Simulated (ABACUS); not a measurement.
NbRu:

```
Ru Nb
1.0
     3.18400    0.00000    0.00000
     0.00000    3.18400    0.00000
     0.00000    0.00000    3.18400
Ru Nb
1 1
Direct
  0.50000 0.50000 0.50000
  0.00000 0.00000 0.00000
```

```yaml
Program: ABACUS 3.10.1
Task: single point
Functional: PBE
Potentials_or_basis: PseudoDojo NC SR 0.4.1 PBE standard
Cutoff: 1361 eV
Density_cutoff: 5442 eV
Basis: DZP LCAO (the cutoffs set its grid)
k_mesh: 8 × 8 × 8
Occupations: fermi-dirac, width 0.05 eV
Spin: no spin polarisation
```

On this cell: pressure -1.2 GPa; largest force zero by symmetry; band gap on the k mesh none (metal or under the smearing width).

The same run follows on a disturbed copy (atoms moved at random, drawn with an rms of 0.05 Å):

```
CELL_PARAMETERS angstrom
3.18400 0.00000 0.00000
0.00000 3.18400 0.00000
0.00000 0.00000 3.18400
ATOMIC_POSITIONS crystal
Ru 0.50359 0.50824 0.50945
Nb 0.00849 0.99990 0.00095
```

Q: What changes?

A: The energy (extrapolated to zero smearing) moves by +0.9 meV/atom; pressure -1.1 GPa; largest force 0.091 eV/Å; band gap on the k mesh none (metal or under the smearing width).

Forces on the atoms (eV/Å):
```
Ru   0.035 -0.059 -0.060
Nb  -0.035  0.059  0.060
```

Caveats: the atomic orbitals were generated for these runs and aren't a published set; the basis of atomic orbitals isn't converged, which shifts pressures, moduli and gaps.

Cost: of two timed runs behind this (PBE single point; inputs of 2 atoms), the shorter took 4 s of wall time and the longer 7.8 s, on 4 MPI ranks of Intel Xeon 6975P-C (Granite Rapids). Launch command: `OMP_NUM_THREADS=1 mpirun -np 4 abacus > log`. The hosts were shared with other jobs.
